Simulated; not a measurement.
# YRh: energy and pressure over a range of volumes

The task here is to estimate one member of a computed series from the others.

Computed with an electronic-structure code (DFT PBE, scalar-relativistic, unless a step's input says otherwise).

**The structure to begin with**

Symmetry: Pm-3m, No. 221, cubic system. The conventional cell has a = 3.407 Å, b = 3.407 Å, c = 3.407 Å, α = 90.00°, β = 90.00°, γ = 90.00°. Around Y (site symmetry m-3m) lie 8 Rh at 2.95 Å. Rh (site symmetry m-3m) is surrounded by 8 Y at 2.95 Å.

As a file:

```cif
data_structure
_symmetry_space_group_name_H-M 'Pm-3m'
_symmetry_Int_Tables_number 221
_cell_length_a 3.4070
_cell_length_b 3.4070
_cell_length_c 3.4070
_cell_angle_alpha 90.000
_cell_angle_beta 90.000
_cell_angle_gamma 90.000
_cell_volume 39.55
loop_
_atom_site_label
_atom_site_type_symbol
_atom_site_symmetry_multiplicity
_atom_site_Wyckoff_symbol
_atom_site_fract_x
_atom_site_fract_y
_atom_site_fract_z
_atom_site_occupancy
Y1 Y 1 b 0.50000 0.50000 0.50000 1
Rh1 Rh 1 a 0.00000 0.00000 0.00000 1
```

The file gives the conventional cell by its symmetry; the runs use the cell typed in the input.

The structure is an experimental refinement, used without relaxation.

Atoms are numbered in the order of the input: Y1, Rh2.

Set-up of the first run:

input.yaml reads:

```yaml
crystal:
  lattice:
    - [3.3492430795, 0.0, 0.0]
    - [0.0, 3.3492430795, 0.0]
    - [0.0, 0.0, 3.3492430795]
  atoms:
    - { symbol: "Y", position: [0.5, 0.5, 0.5] }
    - { symbol: Rh, position: [0.0, 0.0, 0.0] }
kpoints:
  mp_grid: { grid: [11, 11, 11] }
scf:
  occupations: { method: fermi_dirac, width: 0.08 }
hamiltonian:
  xc: pbe
  pseudopotentials: { kind: all_electron, lapw: { basis_error: 0.00025 } }
output:
  forces: true
  stress: true
  eigenvalues: true
```

Among the steps run: Volume × 0.95, LAPW; Volume × 0.95, PAW; Volume × 0.95, crystal datasets; Volume × 0.975, LAPW; Volume × 0.975, PAW; Volume × 1.025, LAPW; Volume × 1.025, PAW; Volume × 1.05, LAPW; Volume × 1.05, PAW; Volume × 1.05, crystal datasets.

One table of the session follows, with a row left open; its other results are not shown here.

It belongs to the step «The equation of state». 

```
          method  volume (Å³/atom)  pressure (GPa)
            LAPW            18.785            9.56
            LAPW            19.279            5.89
            LAPW            19.774            2.67
            LAPW            20.268           -0.16
            LAPW            20.762           -2.63
             PAW            18.785            9.56
             PAW            19.279            5.89
             PAW            19.774            2.67
             PAW            20.268               ?
             PAW            20.762           -2.63
crystal datasets            18.785            9.56
crystal datasets            19.774            2.67
crystal datasets            20.762           -2.63
```

Q: Estimate the row for PAW, 20.268 from the others.

The run gave: pressure (GPa): -0.15. In the column «pressure (GPa)» it lies between LAPW, 20.268 (-0.16) and LAPW, 19.774 (2.67).

To keep in mind: Warnings in the runs' records: gradients without spin orbit, crystal datasets made.

Time and hardware: 13 timed runs behind this (inputs of 2 atoms) needed 3.2 to 26 s of wall time each (median 12 s), on one thread (processor not recorded). The program was a development build.
